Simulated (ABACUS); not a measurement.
# HfS2 (P-3m1) in ABACUS: notebook

One crystal, HfS2, is run at these levels: LDA; tasks: single point, relaxation of cell and atoms.

Program: ABACUS 3.10.1. These are calculated values, not measurements. Logs are shortened: lines on timing, memory, paths and dates and some standing lists are left out, and cuts for length are marked.

**The experiment to reproduce.**

“Stress-Tuned Optical Transitions in Layered 1T-MX2 (M=Hf, Zr, Sn; X=S, Se) Crystals”, 2022, pmc:9565717 quotes, for a bulk crystal of HfS2: band gap 1.96 eV (indirect).

The runs below are set against these values where they give the same quantity.

## (1) Starting point

The structure is trigonal, space group P-3m1 (No. 164). The conventional cell has a = 3.640 Å, b = 3.640 Å, c = 6.056 Å, α = 90.00°, β = 90.00°, γ = 120.00°. Hf (site symmetry -3m) is surrounded by 6 S at 2.54 Å. Around S (site symmetry 3m) lie 3 Hf at 2.54 Å.

The cell is a database's computed one.

## (2) Single point, LDA

Contents of INPUT:

```
INPUT_PARAMETERS
suffix              HfS2
calculation         scf
basis_type          pw
pseudo_dir          ./
symmetry            1
dft_functional      pz
ecutwfc             40
pseudo_rcut         10
nspin               1
nbands              22
ks_solver           dav
smearing_method     fd
smearing_sigma      0.00367493
scf_thr             1e-08
scf_nmax            100
mixing_type         broyden
mixing_beta         0.7
cal_force           1
cal_stress          1
ecutrho             320
out_chg             1
kpar                4
```

Contents of STRU:

```
ATOMIC_SPECIES
Hf 178.4900 hf_lda_v1.uspp.F.UPF
S 32.0600 s_lda_v1.4.uspp.F.UPF

LATTICE_CONSTANT
1.8897261246

LATTICE_VECTORS
3.6396641800 0.0000000000 0.0000000000
-1.8198320900 3.1520416411 0.0000000000
0.0000000000 0.0000000000 6.0555624700

ATOMIC_POSITIONS
Direct

Hf
0.0
1
0.0000000000 0.0000000000 0.0000000000 1 1 1

S
0.0
2
0.3333333333 0.6666666667 0.2360479500 1 1 1
0.6666666667 0.3333333333 0.7639520500 1 1 1
```

Contents of KPT:

```
K_POINTS
0
Gamma
6 6 4 0 0 0
```

Potentials or basis: GBRV ultrasoft 1.5 LDA, plane waves.

Launch:

```bash
> OMP_NUM_THREADS=1 mpirun -np 4 abacus > log
```

running log:

```text
ABACUS v3.10.1

               Atomic-orbital Based Ab-initio Computation at UStc

 ------------------------------------------------------------------------------------

 READING GENERAL INFORMATION
                           global_out_dir = OUT.HfS2/
                           global_in_card = INPUT
                               pseudo_dir = ./
                              orbital_dir =
                                    DSIZE = 4
                                    GSIZE = 1

 READING UNITCELL INFORMATION
                                    ntype = 2
                  lattice constant (Bohr) = 1.88973
              lattice constant (Angstrom) = 1

 READING ATOM TYPE 1
                               atom label = Hf
                      L=0, number of zeta = 1
                      L=1, number of zeta = 1
                      L=2, number of zeta = 1
             number of atom for this type = 1

 READING ATOM TYPE 2
                               atom label = S
                      L=0, number of zeta = 1
                      L=1, number of zeta = 1
                      L=2, number of zeta = 1
             number of atom for this type = 2

                        TOTAL ATOM NUMBER = 3
DIRECT COORDINATES
    atom                   x                   y                   z     mag                  vx                  vy                  vz
taud_Hf1            0.0000000000        0.0000000000        0.0000000000  0.0000        0.0000000000        0.0000000000        0.0000000000
taud_S1            0.3333333333        0.6666666667        0.2360479500  0.0000        0.0000000000        0.0000000000        0.0000000000
taud_S2            0.6666666667        0.3333333333        0.7639520500  0.0000        0.0000000000        0.0000000000        0.0000000000

                          Volume (Bohr^3) = 468.818
                             Volume (A^3) = 69.4716

 Lattice vectors: (Cartesian coordinate: in unit of a_0)
             +3.63966                  +0                  +0
             -1.81983            +3.15204                  +0
                   +0                  +0            +6.05556
 Reciprocal vectors: (Cartesian coordinate: in unit of 2 pi/a_0)
            +0.274751           +0.158627                  -0
                   -0           +0.317255                  -0
                   +0                  -0           +0.165137
 The esolver type has been set to : ksdft_pw

                PAO radial cut off (Bohr) = 10

 Read in pseudopotential file is hf_lda_v1.uspp.F.UPF
                     pseudopotential type = US
          exchange-correlation functional = PZ
                 nonlocal core correction = 1
                        valence electrons = 12
                                     lmax = 3
                           number of zeta = 5
                     number of projectors = 8
                           L of projector = 0
                           L of projector = 0
                           L of projector = 0
                           L of projector = 1
                           L of projector = 1
                           L of projector = 2
                           L of projector = 2
                           L of projector = 3
                PAO radial cut off (Bohr) = 10

 Read in pseudopotential file is s_lda_v1.4.uspp.F.UPF
                     pseudopotential type = US
          exchange-correlation functional = PZ
                 nonlocal core correction = 1
                        valence electrons = 6
                                     lmax = 2
                           number of zeta = 2
                     number of projectors = 6
                           L of projector = 0
                           L of projector = 0
                           L of projector = 1
                           L of projector = 1
                           L of projector = 2
                           L of projector = 2
     initial pseudo atomic orbital number = 21

 SETUP THE ELECTRONS NUMBER
            electron number of element Hf = 12
      total electron number of element Hf = 12
             electron number of element S = 6
       total electron number of element S = 12
            AUTOSET number of electrons:  = 24
                           occupied bands = 12
                                   NBANDS = 22
                                   NLOCAL = 27

%%%%%%%%%%%%%%%%%%%%%%%%%%%%%%%%%%%%%%%%%%%%%%%%%%%%%%%%%%%%%%%%%%%%%%%%%%%%%%%%%%%%%%%%%%%%%%%%%%%%%%%%%%
 Warning: the number of valence electrons in pseudopotential > 4 for Hf: [Xe] 4f14 5d2 6s2
 Pseudopotentials with additional electrons can yield (more) accurate outcomes, but may be less efficient.
 If you're confident that your chosen pseudopotential is appropriate, you can safely ignore this warning.
%%%%%%%%%%%%%%%%%%%%%%%%%%%%%%%%%%%%%%%%%%%%%%%%%%%%%%%%%%%%%%%%%%%%%%%%%%%%%%%%%%%%%%%%%%%%%%%%%%%%%%%%%%

 SETUP THE PLANE WAVE BASIS
 energy cutoff for charge/potential (unit:Ry) = 160
            fft grid for charge/potential = [ 27, 27, 48 ]
[... 86 lines left out ...]
               POINT GROUP IN SPACE GROUP = D_3d

 SETUP K-POINTS
                                    nspin = 1
                   Input type of k points = Monkhorst-Pack(Gamma)
                                   nkstot = 144
                       right hand lattice = 1
(for reciprocal lattice: )
                             BRAVAIS TYPE = 4
                     BRAVAIS LATTICE NAME = 04. Hexagonal cell
                                    ibrav = 4
                       right hand lattice = 1
(for k-lattice: )
                             BRAVAIS TYPE = 4
                     BRAVAIS LATTICE NAME = 04. Hexagonal cell
                                    ibrav = 4
                       right hand lattice = 1
                        ROTATION MATRICES = 24
                               nkstot_ibz = 24
K-POINTS REDUCTION ACCORDING TO SYMMETRY
     IBZ    DIRECT_X    DIRECT_Y    DIRECT_Z  WEIGHT  ibz2bz
       1  0.00000000  0.00000000  0.00000000  0.0069       0
       2 -0.16666667  0.16666667  0.00000000  0.0417       1
       3 -0.33333333  0.33333333  0.00000000  0.0417       2
       4  0.50000000  0.50000000  0.00000000  0.0208       3
       5 -0.16666667  0.33333333  0.00000000  0.0417       7
       6  0.50000000  0.33333333  0.00000000  0.0833       8
[... 16 lines left out ...]
      23  0.50000000  0.33333333  0.50000000  0.0833      80
      24  0.33333333  0.33333333  0.50000000  0.0139      86

                               nkstot now = 24
[... K-POINTS DIRECT COORDINATES: 24 rows ...]

           k-point number in this process = 6
       minimum distributed K point number = 6
[... stars of the k points ...]

[... K-POINTS CARTESIAN COORDINATES: 6 rows ...]

[... K-POINTS DIRECT COORDINATES: 6 rows ...]

 SETUP PLANE WAVES FOR WAVE FUNCTIONS
     energy cutoff for wavefunc (unit:Ry) = 40
              fft grid for wave functions = [ 27, 27, 48 ]
                    number of plane waves = 2997
                         number of sticks = 163

 PARALLEL PW FOR WAVE FUNCTIONS
     PROC   COLUMNS(POT)             PW
        1            163           2997
 --------------- sum -------------------
        1            163           2997

 SETUP NONLOCAL PSEUDOPOTENTIALS IN PLANE WAVE BASIS
 Hf non-local projectors:
 projector 1 L=0
 projector 2 L=0
 projector 3 L=0
 projector 4 L=1
 projector 5 L=1
 projector 6 L=2
 projector 7 L=2
 projector 8 L=3
 S non-local projectors:
 projector 1 L=0
 projector 2 L=0
 projector 3 L=1
 projector 4 L=1
 projector 5 L=2
 projector 6 L=2
      TOTAL NUMBER OF NONLOCAL PROJECTORS = 62

 Init Non-Local PseudoPotential table :
 Init Non-Local-Pseudopotential done.

                                     npwx = 2017

 Make real space PAO into reciprocal space.
       max mesh points in Pseudopotential = 743
     dq(describe PAO in reciprocal space) = 0.01
                                    max q = 763

 number of pseudo atomic orbitals for Hf is 5
WARNING: norm of atomic wavefunction # 3 of atomic type Hf is 0.999998, renormalized
WARNING: norm of atomic wavefunction # 4 of atomic type Hf is 0.999899, renormalized

 number of pseudo atomic orbitals for S is 2
WARNING: norm of atomic wavefunction # 2 of atomic type S is 0.999996, renormalized

 -------------------------------------------
 SELF-CONSISTENT
 -------------------------------------------
                                 init_chg = atomic

 PW ALGORITHM --------------- ION=   1  ELEC=   1--------------------------------

 Density error is 1.07549708049
                          Error Threshold = 0.01
----------------------------------------------------------
     Energy           Rydberg                 eV
----------------------------------------------------------
 E_KohnSham     -206.8561809052      -2814.4227268290
 E_Harris       -213.6786740591      -2907.2475082886
 E_Fermi        0.5298267635         7.2086629360
----------------------------------------------------------
[... 75 lines left out ...]
 Density error is 6.6048023905e-10
                          Error Threshold = 1.66128958043e-10
----------------------------------------------------------
     Energy           Rydberg                 eV
----------------------------------------------------------
 E_KohnSham     -207.1062913656      -2817.8256542205
 E_KS(sigma->0) -207.1062912855      -2817.8256531302
 E_Harris       -207.1063239249      -2817.8260972119
 E_band         -16.6820060776       -226.9703367263
 E_one_elec     -58.5102308738       -796.0725311797
 E_Hartree      36.6193550177        498.2318853263
 E_xc           -92.0986748747       -1253.0667565453
 E_Ewald        -93.1167404746       -1266.9182496412
 E_entropy(-TS) -0.0000001603        -0.0000021805
 E_descf        0.0000000000         0.0000000000
 E_exx          0.0000000000         0.0000000000
 E_Fermi        0.5179791873         7.0474683927
----------------------------------------------------------

 charge density convergence is achieved
 final etot is -2817.8256542 eV
 EFERMI = 7.0474683927 eV

 STATE ENERGY(eV) AND OCCUPATIONS    NSPIN == 1
 1/6 kpoint (Cartesian) = 0.0000 0.0000 0.0000 (1979 pws)
       1       -55.4105      0.0138889
       2       -24.0925      0.0138889
       3       -23.9834      0.0138889
       4       -23.9834      0.0138889
       5       -6.44632      0.0138889
       6       -4.76274      0.0138889
[... 134 lines left out ...]
      21        16.5219    8.46987e-84
      22        17.1311        0.00000

------------------------------------------------------------------------------------------
 TOTAL-FORCE (eV/Angstrom)
------------------------------------------------------------------------------------------
                       Hf1         0.0000000000         0.0000000000         0.0000000000
                        S1         0.0000000000         0.0000000000        -0.2294892663
                        S2         0.0000000000         0.0000000000         0.2294892663
------------------------------------------------------------------------------------------

----------------------------------------------------------------
 TOTAL-STRESS (KBAR)
----------------------------------------------------------------
       -46.5848097219         0.0000000000        -0.0000000000
        -0.0000000000       -46.5848097226         0.0000000000
        -0.0000000000        -0.0000000000       -31.8330042933
----------------------------------------------------------------
 TOTAL-PRESSURE: -41.667541 KBAR

 --------------------------------------------
 !FINAL_ETOT_IS -2817.8256542204512698 eV
 --------------------------------------------
```

It took 1.9 min on 4 MPI ranks of Intel Xeon Platinum 8259CL at 2.50GHz (Skylake/Cascade Lake), shared host; peak memory 1.5 GiB.

What came out:

* Free energy: -2817.8257 eV
* Pressure: -4.2 GPa
* Largest force: 0.229 eV/Å
* Band gap on the k mesh: 1.08 eV, indirect (least direct gap 1.84 eV)

Forces in eV/Å, atoms in the order of the input:
```
Hf   0.000  0.000  0.000
S    0.000  0.000 -0.229
S    0.000  0.000  0.229
```

Caveat: spin-orbit coupling is left out, which moves the levels of the heavy elements.

## (3) Relaxation of cell and atoms, LDA

INPUT, as its differences from that of step 2:

```diff
@@ -2,5 +2,6 @@
 suffix              HfS2
-calculation         scf
+calculation         cell-relax
 basis_type          pw
 pseudo_dir          ./
+latname             hexagonal
 symmetry            1
@@ -10,3 +11,3 @@
 nspin               1
-nbands              22
+nbands              16
 ks_solver           dav
@@ -21,3 +22,7 @@
 ecutrho             320
-out_chg             1
+relax_nmax          60
+force_thr_ev        0.005
+relax_method        cg
+out_stru            1
+stress_thr          1
 kpar                4
```

STRU, as its differences from that of step 2:

```diff
@@ -5,8 +5,6 @@
 LATTICE_CONSTANT
-1.8897261246
+6.8779684858
 
-LATTICE_VECTORS
-3.6396641800 0.0000000000 0.0000000000
--1.8198320900 3.1520416411 0.0000000000
-0.0000000000 0.0000000000 6.0555624700
+LATTICE_PARAMETERS
+1.6637695596
```

KPT is that of step 2.

Potentials or basis: GBRV ultrasoft 1.5 LDA, plane waves.

Launch:

```bash
> OMP_NUM_THREADS=1 mpirun -np 4 abacus > log
```

Wall time 23 min (4 MPI ranks of Intel Xeon Platinum 8259CL at 2.50GHz (Skylake/Cascade Lake), shared host); peak memory 1.5 GiB.

The run converged. Its results:

```yaml
Free_energy: -2817.8988 eV
Relaxed_volume: 20.64 Å³/atom
Relaxed_cell: a = 3.559 Å, b = 3.559 Å, c = 5.645 Å, α = 90.00°, β = 90.00°, γ = 120.00°
Space_group_after_relaxing_to_0.05_Å: P-3m1 (No. 164)
Energy_gained_by_relaxing: 24.4 meV/atom
Ionic_steps: 14
Pressure_after_relaxing: 0.1 GPa
Largest_force_after_relaxing: 0.004 eV/Å
Band_gap_on_the_k_mesh: 0.58 eV, indirect (least direct gap 1.57 eV)
```

Forces on the atoms (eV/Å):
```
Hf   0.000  0.000  0.000
S    0.000  0.000 -0.004
S    0.000  0.000  0.004
```

The path:
| step | energy change (eV) | largest force (eV/Å) | pressure (GPa) | volume (Å³) |
| --- | --- | --- | --- | --- |
| 1 | 0.0000 | 0.2298 | -4.17 | 69.47 |
| 2 | 0.0405 | 1.1169 | 6.71 | 63.38 |
| 3 | -0.0371 | 0.2778 | -0.20 | 66.90 |
| 4 | -0.0371 | 0.2896 | -0.13 | 66.86 |
| 5 | -0.0439 | 0.2036 | -0.15 | 66.41 |
| 6 | -0.0481 | 0.0636 | -0.19 | 65.72 |
| 7 | -0.0522 | 0.0669 | -0.12 | 65.30 |
| 8 | -0.0631 | 0.0841 | 0.12 | 64.04 |
| 9 | -0.0716 | 0.1045 | 0.93 | 61.53 |
| 10 | -0.0659 | 0.2497 | -1.50 | 61.89 |
| 11 | -0.0726 | 0.0082 | 0.24 | 61.63 |
| 12 | -0.0730 | 0.0111 | 0.06 | 61.85 |
| 13 | -0.0731 | 0.0184 | 0.00 | 61.94 |
| 14 | -0.0731 | 0.0044 | 0.07 | 61.93 |

Final structure:
```
Hf S
1.0
     3.55925    0.00000    0.00000
    -1.77962    3.08240    0.00000
     0.00000    0.00000    5.64507
Hf S
1 2
Direct
  0.00000 0.00000 0.00000
  0.33333 0.66667 0.25554
  0.66667 0.33333 0.74446
```

Levels at points of the mesh, in eV from the valence-band top:
```tsv
k point	band 10	band 11	band 12	band 13	band 14	band 15
(0.00, 0.00, 0.00)	-0.21	-0.21	0.00	1.66	1.66	2.21
(0.50, 0.50, 0.00)	-2.76	-2.47	-1.62	0.77	3.91	4.00
(0.00, 0.00, 0.50)	-2.42	-0.44	-0.44	1.59	1.59	2.58
(0.50, 0.50, 0.50)	-2.75	-1.19	-0.99	0.58	3.89	4.05
```

Caveat: there are fewer bands than atomic start orbitals, so a level may be missed at k points of high symmetry; spin-orbit coupling is left out, which moves the levels of the heavy elements.

## (4) Comparison with measurements

Step 2. A measured gap of HfS2 is 1.96 eV (indirect; quoted in “Stress-Tuned Optical Transitions in Layered 1T-MX2 (M=Hf, Zr, Sn; X=S, Se) Crystals”, 2022, pmc:9565717); the calculated 1.08 eV misses it by -0.88 eV. Spin-orbit coupling on Hf is left out. The value is that of LDA on a finite k mesh, which can miss the band edges, without temperature or zero-point motion. Semilocal functionals fall short of measured gaps as a rule. The cell is a database's relaxed one, not the measured one, which moves gaps too.
